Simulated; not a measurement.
# GaIr (Pm-3m), a vibration from a frozen displacement

The calculation used an electronic-structure code, DFT PBEsol, scalar-relativistic, plane waves, PAW. Cutoff 420 eV, Γ-centred 16×16×16 k-points, Gaussian smearing of 0.15 eV. Spin–orbit coupling is left out, which matters for the heavy elements here. No spin polarisation. Energies are free energies at this smearing, counted from the undisturbed cell; pressure is positive in compression.

The starting cell (as given, not relaxed at this level; it stands at 4.0 GPa, and it needn't be the usual structure):

```
Ga Ir
1.0
     3.00400    0.00000    0.00000
     0.00000    3.00400    0.00000
     0.00000    0.00000    3.00400
Ga Ir
1 1
Direct
  0.00000 0.00000 0.00000
  0.50000 0.50000 0.50000
```

Every Ir atom is moved by x along the Cartesian unit vector (-0.577, -0.577, -0.577); the cell and all other atoms stay fixed. The cell's volume is 27.11 Å³; the moved atoms weigh 192.217 u together and the others 69.723 u. Some rows repeat others by symmetry and weren't run.

| x (Å) | ΔE (meV/cell) | total force on the moved atoms along the move (eV/Å) | pressure (GPa) |
| --- | --- | --- | --- |
| -0.3000 | 352.78 | 2.7515 | 13.2167 |
| -0.2625 | 259.43 | 2.2399 | 10.9329 |
| -0.2250 | 183.92 | 1.7982 | 9.0139 |
| -0.1875 | 123.85 | 1.4144 | 7.4335 |
| -0.1500 | 77.26 | 1.0775 | 6.1698 |
| -0.1125 | 42.59 | 0.7770 | 5.2049 |
| -0.0750 | 18.65 | 0.5033 | 4.5254 |
| -0.0375 | 4.62 | 0.2472 | 4.1216 |
| 0.0000 | 0.00 | 0.0000 | 3.9878 |
| 0.0375 | 4.62 | -0.2472 | 4.1216 |
| 0.0750 | 18.65 | -0.5033 | 4.5254 |
| 0.1125 | 42.59 | -0.7770 | 5.2049 |
| 0.1500 | 77.26 | -1.0775 | 6.1698 |
| 0.1875 | 123.85 | -1.4144 | 7.4335 |
| 0.2250 | 183.92 | -1.7982 | 9.0139 |
| 0.2625 | 259.43 | -2.2399 | 10.9329 |
| 0.3000 | 352.78 | -2.7515 | 13.2167 |

Problem. What frequency belongs to this motion?

Solution. The force constant is k = −dF/dx = 6.591 eV/Å², from the parabola through x = -0.0375, 0 and 0.0375. In every cell the moved atoms swing against the rest, so the mass is μ = m₁m₂/(m₁ + m₂) = 51.164 u, and ν̃ = 521.5 cm⁻¹ × √(|k|/μ) = 187 cm⁻¹, at this cell's pressure of 4.0 GPa. To first order in x, and within 1 %, the force on every atom lies along the move and, within each of the two groups, in proportion to the atom's mass, so this is itself a mode at the zone centre of this cell.

Problem. How far does the harmonic law reach?

Solution. At x = -0.300 Å, kx²/2 = 296.60 meV against the computed 352.78 meV (+18.9 %): the well stiffens in this direction at large amplitude.

Problem. The pressure changes with x². What does that say about the frequency under compression?

Solution. With E = k(V)x²/2, k ∝ V^(−2γ) and x scaling with the cell as V^(1/3), P − P0 = −∂E/∂V = (2γ − 2/3) ΔE/V. At x = 0.0750 Å, V(P − P0) = 27.11 × 0.53759 / 160.2 eV = 90.96 meV and ΔE = 18.65 meV, so γ = 1/3 + V(P − P0)/(2ΔE) = 2.77. This is the Grüneisen parameter of the motion under uniform scaling of the cell: shrinking the cell evenly by 1 % in volume raises the frequency by about 2.77 %.

In a metal these slopes depend on the k mesh and the smearing.

Cost: 9 of the runs behind this (PBEsol single point; inputs of 2 atoms) took 3.8 to 16 s of wall time each (median 15 s), on one thread of Arm Neoverse V2. Launch command: `dft run input.yaml --threads 1 --pin off --max-ram 2560MiB --backend cpu --events-out ev --progress --plain --runs-dir out`. The hosts were shared, so the times are rough. The program was a development build.
